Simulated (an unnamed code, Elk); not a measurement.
## Deep levels in YTe

```
Y Te
1.0
     0.00000    3.08034    3.08034
     3.08034    0.00000    3.08034
     3.08034    3.08034    0.00000
Y Te
1 1
Cartesian
  0.0000 0.0000 0.0000
  3.0803 3.0803 3.0803
```

Atom numbers follow the list: Y1, Te2.

The conventional cell has a = 6.161 Å, b = 6.161 Å, c = 6.161 Å, α = 90.00°, β = 90.00°, γ = 90.00°. Y (atom 1) has 6 Te at 3.08 Å as nearest neighbours. Te (atom 2) is surrounded by 6 Y at 3.08 Å.

Structure from Materials Project entry mp-1708 (possibly hypothetical), not relaxed further.

Spin polarisation is left out, and whether a magnetic state lies lower isn't shown here.

Level of theory: DFT, PBE, all-electron APW+lo, Dirac cores, scalar-relativistic bands in Elk 11.2.3 with local patches.

Sampling and basis: a Γ-centred 8×8×8 k mesh, Fermi–Dirac smearing of 0.0544 eV, R·Kmax = 8 on the mean sphere radius, lmax = 10, no spin polarisation; the unnamed code's LAPW agrees with Elk's plain run of this crystal in finding no gap (where the two part, Elk's levels and gaps are left out).

Levels are Kohn–Sham eigenvalues in eV below the Fermi level. Cores are solved by the Dirac equation on point nuclei, without Breit or QED terms; the bands are scalar-relativistic. These are initial-state values: measured binding energies are usually larger (except deep s levels of the heaviest atoms), while splittings and shifts carry over better.

Te2 (sphere radius 2.60 bohr, 50.14 e inside): 1s 31603.2, 2s 4841.6, 2p1/2 4535.8, 2p3/2 4261.3, 3s 960.48, 3p1/2 834.79, 3p3/2 783.63, 3d3/2 562.02, 3d5/2 551.32, 4s 160.44, 4p1/2 117.26, 4p3/2 107.55

(1) List the core levels of Y1.

(2) What are the spin–orbit splittings of the core shells of Te2?

Shifts from these values (positive: deeper below the Fermi level) under changes of the run:

| change | Y1 1s (eV) | Y1 3d5/2 (eV) | Te2 1s (eV) | Te2 4p3/2 (eV) |
| --- | --- | --- | --- | --- |
| functional LDA | ? | +0.07 | -36.01 | ? |
| volume scaled by 0.9405 | -0.27 | -0.26 | -0.01 | +0.02 |

(3) What belongs in the row "functional LDA", column "Y1 1s (eV)"?

(4) Fill in "Te2 4p3/2 (eV)" for the row "functional LDA".

## Answers

(1) 1s 16856.4, 2s 2306.1, 2p1/2 2104.6, 2p3/2 2027.9, 3s 364.67, 3p1/2 290.59, 3p3/2 278.59, 3d3/2 148.28, 3d5/2 146.13.

(2) 2p 274.5 eV, 3p 51.2 eV, 3d 10.7 eV, 4p 9.7 eV.

(3) -25.40.

(4) -0.44.

Wall time of the runs with 2 atoms in the input: unnamed code, 7.4 s. They ran on one thread of Arm Neoverse N1 (where recorded). Some hosts were shared, and the unnamed code was a development build.
